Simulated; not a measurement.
Input and command of a plane-wave DFT calculation:

```yaml
crystal:
  lattice:
    - [0.0, 3.3086866899, 3.3086866899]
    - [3.3086866899, 0.0, 3.3086866899]
    - [3.3086866899, 3.3086866899, 0.0]
  atoms:
    - { symbol: Cd, position: [0.0, 0.0, 0.0] }
    - { symbol: Te, position: [0.75, 0.75, 0.7686998193] }
basis:
  ecutwfc: 420
kpoints:
  mp_grid: { grid: [10, 10, 10] }
hamiltonian:
  xc: pbe
scf:
  occupations: { method: gaussian, width: 0.05 }
output:
  forces: true
  stress: true
  eigenvalues: true
```

```bash
dft run input.yaml --threads 1 --pin off --max-ram 2560MiB --backend cpu --events-out ev --progress --plain --runs-dir out
```

Processor: Intel(R) Xeon(R) Platinum 8175M CPU @ 2.50GHz (Skylake/Cascade Lake), 1 thread, on a host shared with other jobs.

Q: Estimate time, memory and problem size.

A: About 46 s on 1 thread of Intel(R) Xeon(R) Platinum 8175M CPU @ 2.50GHz (Skylake/Cascade Lake), on a shared host, peak memory 0.72 GiB. It solves 22 bands at 282 k points (the mesh reduced by symmetry) with about 1411 plane waves, in 6 SCF iterations.
